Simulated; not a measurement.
# YbSb2 (Cmcm): equation of state, part 2 of 2

### 3 Single point, PBEsol, collinear spin, ferromagnetic start, 26.95 Å³/atom (volume scaled by 0.96)

input.yaml reads:

```yaml
crystal:
  lattice:
    - [2.267184814, -8.3243338575, 0.0]
    - [2.267184814, 8.3243338575, 0.0]
    - [0.0, 0.0, 4.2843233452]
  atoms:
    - { symbol: Yb, position: [0.102224, 0.897776, 0.75], spin: 1.0 }
    - { symbol: Yb, position: [0.897776, 0.102224, 0.25], spin: 1.0 }
    - { symbol: Sb, position: [0.743291, 0.256709, 0.75] }
    - { symbol: Sb, position: [0.256709, 0.743291, 0.25] }
    - { symbol: Sb, position: [0.43828, 0.56172, 0.75] }
    - { symbol: Sb, position: [0.56172, 0.43828, 0.25] }
hamiltonian:
  xc: pbesol
  pseudopotentials: { kind: paw }
magnetization:
  spin_polarized: true
kpoints:
  mp_grid: { grid: [6, 6, 6] }
scf:
  occupations: { method: fermi_dirac, width: 0.05 }
output:
  forces: true
  stress: true
  eigenvalues: true
```

Potentials or basis: built-in PAW.

The run is started by

```bash
$ dft run input.yaml --threads 2 --pin off --max-ram 5632MiB --backend cpu --events-out ev --progress --plain --runs-dir out
```

The log of the run:

```text
Warning: where an SCF of this run starts from atoms to list the orders of its open shells, Yb (sites 0, 1, from 0) starts with 0.44 μB on its 4f shell and 0.44 μB on its 5d shell, in the place of the 1.00 μB that the deck gives it: its open shells can hold no more by Hund's first rule. To start from spheres of the given moment, type scf.initial_density.shell_occupations: []
Warning: RAYON_NUM_THREADS=2 ignored (pool sized by the plan → 2); use --threads N
Engine: dft, aarch64-unknown-linux-gnu
Pseudopotentials: kind: paw
Pseudopotential: Yb, paw, valence charge 24, recommended cutoff 420 eV (normal), Yb.paw
Pseudopotential: Sb, paw, valence charge 15, recommended cutoff 420 eV (normal), Sb.paw
Functional definition: PBEsol
  exchange = pbesol_x
  correlation = pbesol_c
Crystal: 6 atoms, lattice volume = 161.714 Å³
Basis set: ecut = 420 eV, 3155 PW (Γ), exchange–correlation on 120×120×60 points (8 copies of the dense FFT grid, shifted against one another)
Bands: 66, of which v1, the nominal top of the filled ones, is band 54 counted from 1 (53 counted from 0)
Symmetry: 8 space group operations
Space group: Cmcm (ITA 63), of the structure as read, at distance tolerance 5.4e-5 Å
Magnetic group: BNS 63.457 (UNI 555), of the structure as read, at distance tolerance 5.4e-5 Å
k-points: 52 of 216
Non-local potential: Yb, projectors of the file, l = 0: 3, l = 1: 2, l = 2: 2, l = 3: 3
Non-local potential: Sb, projectors of the file, l = 0: 2, l = 1: 2, l = 2: 2, l = 3: 2
[... 53 lines left out ...]
  E_smearing   = -0.025392  (= −TS)
  E_closure    = 0.000000  (closes the sum)
  Σ components = -52989.536683   (vs F -52989.536683, Δ=0.00e0)
--- Forces (eV/Å), atoms counted from 1 ---
  atom   1  Yb    -0.00000000    -0.11441248     0.00000000
  atom   2  Yb     0.00000000     0.11441248    -0.00000000
  atom   3  Sb    -0.00000000    -0.21170621     0.00000000
  atom   4  Sb     0.00000000     0.21170621    -0.00000000
  atom   5  Sb     0.00000000     0.28839561    -0.00000000
  atom   6  Sb    -0.00000000    -0.28839561     0.00000000
  max |Σ_I F_I| component: 0.00e0 eV/Å
--- Stress (GPa, compression-positive) ---
       -2.843365       0.000000       0.000000
        0.000000      -2.023901       0.000000
        0.000000       0.000000      -1.682572
  P = ⅓ Tr σ = -2.1833 GPa (-21.833 kbar)
--- Band table (eV; the first three rows and the last of 104) ---
  k-point 0 ↑: bands = ["-39.0387", "-39.0370", "-16.6822", "-16.6259", "-16.5496", "-16.5436", "-16.5061", "-16.4945", "-16.4890", "-16.4828", "-16.4739", "-16.4709", "-16.4548", "-16.4031", "-16.3893", "-16.3710", "-16.3632", "-16.3564", "-16.3276", "-16.3259", "-16.3218", "-16.2752", "-11.4412", "-11.4361", "-11.4255", "-11.3726", "-11.3724", "-11.3519", "0.4591", "1.6295", "3.7765", "6.0911", "8.9421", "9.1700", "9.4676", "9.9599", "10.0099", "10.0451", "11.3851", "11.8194", "11.8978", "11.9773", "11.9900", "12.0242", "12.0404", "12.0611", "12.0642", "12.0682", "12.0832", "12.1015", "12.1094", "12.1105", "12.1511", "12.6650", "13.3104", "13.6150", "13.7419", "14.2287", "14.4993", "15.1599", "15.4070", "15.6280", "15.8287", "16.3037", "16.6958", "16.7661"]
  k-point 1 ↑: bands = ["-39.0385", "-39.0369", "-16.6726", "-16.6195", "-16.5485", "-16.5353", "-16.5175", "-16.5063", "-16.4990", "-16.4757", "-16.4673", "-16.4560", "-16.4536", "-16.4049", "-16.3948", "-16.3678", "-16.3634", "-16.3482", "-16.3419", "-16.3293", "-16.3263", "-16.2797", "-11.4363", "-11.4319", "-11.4228", "-11.3915", "-11.3676", "-11.3646", "0.6934", "1.8253", "3.8492", "5.3867", "8.0158", "9.1727", "9.8713", "9.9177", "10.0398", "10.4457", "10.9904", "11.7324", "11.9167", "11.9873", "12.0047", "12.0184", "12.0396", "12.0581", "12.0613", "12.0813", "12.0904", "12.0987", "12.0998", "12.1157", "12.1382", "12.7115", "12.9468", "13.6593", "13.7679", "14.2175", "14.8676", "15.1017", "15.1952", "15.5141", "15.8876", "16.3316", "16.4497", "16.9741"]
  k-point 2 ↑: bands = ["-39.0378", "-39.0369", "-16.6453", "-16.6026", "-16.5638", "-16.5578", "-16.5077", "-16.5053", "-16.4953", "-16.4623", "-16.4581", "-16.4568", "-16.4339", "-16.4102", "-16.4101", "-16.3839", "-16.3590", "-16.3588", "-16.3382", "-16.3352", "-16.3312", "-16.2925", "-11.4283", "-11.4231", "-11.4179", "-11.4162", "-11.3857", "-11.3734", "1.3772", "2.3941", "3.6177", "4.1421", "7.0909", "8.7918", "9.8032", "10.1488", "10.6310", "10.9348", "11.1512", "11.3534", "11.9649", "11.9794", "11.9901", "12.0013", "12.0426", "12.0566", "12.0652", "12.0737", "12.0753", "12.0939", "12.0973", "12.1248", "12.1639", "12.2608", "12.6825", "12.9838", "13.3078", "13.8720", "13.8932", "14.9175", "15.3014", "15.9035", "16.1686", "17.2459", "17.7468", "18.1394"]
  k-point 51 ↓: bands = ["-39.0372", "-39.0372", "-16.6054", "-16.6054", "-16.5810", "-16.5810", "-16.5081", "-16.5081", "-16.4597", "-16.4597", "-16.4403", "-16.4403", "-16.4326", "-16.4326", "-16.4197", "-16.4197", "-16.3494", "-16.3494", "-16.3471", "-16.3471", "-16.3109", "-16.3109", "-11.4314", "-11.4314", "-11.4171", "-11.4171", "-11.3812", "-11.3812", "2.6760", "2.6760", "2.9095", "2.9095", "8.3652", "8.3652", "9.6063", "9.6063", "10.4094", "10.4094", "11.2345", "11.2345", "11.6186", "11.6186", "12.0116", "12.0116", "12.0576", "12.0576", "12.0670", "12.0670", "12.0680", "12.0680", "12.1066", "12.1066", "12.1390", "12.1390", "12.1648", "12.1648", "14.4491", "14.4491", "15.1749", "15.1749", "16.2491", "16.2491", "16.8631", "16.8631", "17.6257", "17.6257"]
```

It took 66 s on 2 threads of Arm Neoverse V1, shared host; peak memory 1 GiB.

Results:

| Item | Value |
| --- | --- |
| Free energy | -52989.5367 eV |
| Pressure | -2.2 GPa |
| Largest force | 0.288 eV/Å |
| Band gap on the k mesh | none (metal or under the smearing width) |
| Net moment | 0.00 μB per cell |
| Absolute moment | 0.00 μB per cell |

Caveat: spin-orbit coupling is left out, which moves the levels of the heavy elements; without U or exact exchange the f levels are misplaced, which can shift volumes; the PAW data sets come from PBE, with cores solved anew for the run's functional, which leaves a small shift of forces and pressure; the starting moments weren't kept.

### 4 Single point, PBEsol, collinear spin, ferromagnetic start, 27.51 Å³/atom (volume scaled by 0.98)

input.yaml: that of step 3 with these lines changed.

```diff
@@ -2,5 +2,5 @@
   lattice:
-    - [2.267184814, -8.3243338575, 0.0]
-    - [2.267184814, 8.3243338575, 0.0]
-    - [0.0, 0.0, 4.2843233452]
+    - [2.2828210654, -8.3817448707, 0.0]
+    - [2.2828210654, 8.3817448707, 0.0]
+    - [0.0, 0.0, 4.3138713365]
   atoms:
```

The run is started by

```bash
$ dft run input.yaml --threads 2 --pin off --max-ram 5632MiB --backend cpu --events-out ev --progress --plain --runs-dir out
```

Run time: 67 s. Hardware: 2 threads of Arm Neoverse V1, shared host; peak memory 1 GiB.

It converged, with:

| Item | Value |
| --- | --- |
| Free energy | -52989.4806 eV |
| Pressure | -3.1 GPa |
| Largest force | 0.221 eV/Å |
| Band gap on the k mesh | none (metal or under the smearing width) |
| Net moment | 0.00 μB per cell |
| Absolute moment | 0.00 μB per cell |

Caveat: spin-orbit coupling is left out, which moves the levels of the heavy elements; without U or exact exchange the f levels are misplaced, which can shift volumes; the PAW data sets come from PBE, with cores solved anew for the run's functional, which leaves a small shift of forces and pressure; the starting moments weren't kept.

### 5 Single point, PBEsol, collinear spin, ferromagnetic start, 28.08 Å³/atom

input.yaml: that of step 4 with these lines changed.

```diff
@@ -2,5 +2,5 @@
   lattice:
-    - [2.2828210654, -8.3817448707, 0.0]
-    - [2.2828210654, 8.3817448707, 0.0]
-    - [0.0, 0.0, 4.3138713365]
+    - [2.298246, -8.43838, 0.0]
+    - [2.298246, 8.43838, 0.0]
+    - [0.0, 0.0, 4.34302]
   atoms:
```

The run is started by

```bash
$ dft run input.yaml --threads 2 --pin off --max-ram 5632MiB --backend cpu --events-out ev --progress --plain --runs-dir out
```

Run time: 68 s. Hardware: 2 threads of Arm Neoverse V1, shared host; peak memory 1.1 GiB.

The run converged. Its results:

| Quantity | Value |
| --- | --- |
| Free energy | -52989.4057 eV |
| Pressure | -4.0 GPa |
| Largest force | 0.167 eV/Å |
| Band gap on the k mesh | none (metal or under the smearing width) |
| Net moment | 0.00 μB per cell |
| Absolute moment | 0.00 μB per cell |

Caveat: spin-orbit coupling is left out, which moves the levels of the heavy elements; without U or exact exchange the f levels are misplaced, which can shift volumes; the PAW data sets come from PBE, with cores solved anew for the run's functional, which leaves a small shift of forces and pressure; the starting moments weren't kept.

### 6 Single point, PBEsol, collinear spin, ferromagnetic start, 28.64 Å³/atom (volume scaled by 1.02)

input.yaml: that of step 5 with these lines changed.

```diff
@@ -2,5 +2,5 @@
   lattice:
-    - [2.298246, -8.43838, 0.0]
-    - [2.298246, 8.43838, 0.0]
-    - [0.0, 0.0, 4.34302]
+    - [2.3134666158, -8.4942649399, 0.0]
+    - [2.3134666158, 8.4942649399, 0.0]
+    - [0.0, 0.0, 4.3717825601]
   atoms:
@@ -25 +25,5 @@
   eigenvalues: true
+  write_density: true
+  write_potential: true
+  elf: true
+  volumetric_format: npy
```

Potentials or basis: built-in PAW.

The run is started by

```bash
$ dft run input.yaml --threads 2 --pin off --max-ram 5632MiB --backend cpu --events-out ev --progress --plain --runs-dir out
```

Wall time 83 s (2 threads of Arm Neoverse V1, shared host); peak memory 1.1 GiB.

The run converged. Its results:

```yaml
Free_energy: -52989.3140 eV
Pressure: -4.7 GPa
Largest_force: 0.166 eV/Å
Band_gap_on_the_k_mesh: none (metal or under the smearing width)
Net_moment: 0.00 μB per cell
Absolute_moment: 0.00 μB per cell
```

Caveat: spin-orbit coupling is left out, which moves the levels of the heavy elements; without U or exact exchange the f levels are misplaced, which can shift volumes; the PAW data sets come from PBE, with cores solved anew for the run's functional, which leaves a small shift of forces and pressure; the starting moments weren't kept.

### 7 Single point, PBEsol, collinear spin, ferromagnetic start, 29.20 Å³/atom (volume scaled by 1.04)

input.yaml: that of step 6 with these lines changed.

```diff
@@ -2,5 +2,5 @@
   lattice:
-    - [2.3134666158, -8.4942649399, 0.0]
-    - [2.3134666158, 8.4942649399, 0.0]
-    - [0.0, 0.0, 4.3717825601]
+    - [2.3284895472, -8.54942405, 0.0]
+    - [2.3284895472, 8.54942405, 0.0]
+    - [0.0, 0.0, 4.400171554]
   atoms:
@@ -25,5 +25 @@
   eigenvalues: true
-  write_density: true
-  write_potential: true
-  elf: true
-  volumetric_format: npy
```

The run is started by

```bash
$ dft run input.yaml --threads 2 --pin off --max-ram 5632MiB --backend cpu --events-out ev --progress --plain --runs-dir out
```

It took 72 s on 2 threads of Arm Neoverse V1, shared host; peak memory 1.1 GiB.

Results (log left out):

```yaml
Free_energy: -52989.2073 eV
Pressure: -5.4 GPa
Largest_force: 0.181 eV/Å
Band_gap_on_the_k_mesh: none (metal or under the smearing width)
Net_moment: 0.00 μB per cell
Absolute_moment: 0.00 μB per cell
```

Caveat: spin-orbit coupling is left out, which moves the levels of the heavy elements; without U or exact exchange the f levels are misplaced, which can shift volumes; the PAW data sets come from PBE, with cores solved anew for the run's functional, which leaves a small shift of forces and pressure; the starting moments weren't kept.

### 8 Single point, PBEsol, collinear spin, ferromagnetic start, 29.76 Å³/atom (volume scaled by 1.06)

input.yaml: that of step 7 with these lines changed.

```diff
@@ -2,5 +2,5 @@
   lattice:
-    - [2.3284895472, -8.54942405, 0.0]
-    - [2.3284895472, 8.54942405, 0.0]
-    - [0.0, 0.0, 4.400171554]
+    - [2.3433210907, -8.6038804485, 0.0]
+    - [2.3433210907, 8.6038804485, 0.0]
+    - [0.0, 0.0, 4.42819888]
   atoms:
```

The run is started by

```bash
$ dft run input.yaml --threads 2 --pin off --max-ram 5632MiB --backend cpu --events-out ev --progress --plain --runs-dir out
```

Run time: 71 s. Hardware: 2 threads of Arm Neoverse V1, shared host; peak memory 1.1 GiB.

Results (log left out):

- Free energy: -52989.0874 eV
- Pressure: -6.0 GPa
- Largest force: 0.194 eV/Å
- Band gap on the k mesh: none (metal or under the smearing width)
- Net moment: 0.00 μB per cell
- Absolute moment: 0.00 μB per cell

Caveat: spin-orbit coupling is left out, which moves the levels of the heavy elements; without U or exact exchange the f levels are misplaced, which can shift volumes; the PAW data sets come from PBE, with cores solved anew for the run's functional, which leaves a small shift of forces and pressure; the starting moments weren't kept.

### 9 Equation of state, PBEsol, collinear spin, ferromagnetic start

Potentials or basis: built-in PAW.

No new run: the results of the series are fitted here.

What came out:

| Item | Value |
| --- | --- |
| Equilibrium volume | 25.87 Å³/atom (rough: see the caveat) |
| Bulk modulus at fixed shape and positions | 58 GPa (rough) |

Energy against volume, from the lowest point:
```tsv
volume (Å³/atom)	energy (meV/atom)
26.391	0.00
26.952	5.81
27.514	15.16
28.075	27.65
28.637	42.94
29.198	60.71
29.760	80.70
```

Caveat: the minimum lies near or beyond the end of the volumes run; the cell was scaled at fixed shape and fractional positions, which overstates the stiffness of a crystal with free parameters, most of all of layers and chains; spin-orbit coupling is left out, which moves the levels of the heavy elements; without U or exact exchange the f levels are misplaced, which can shift volumes.
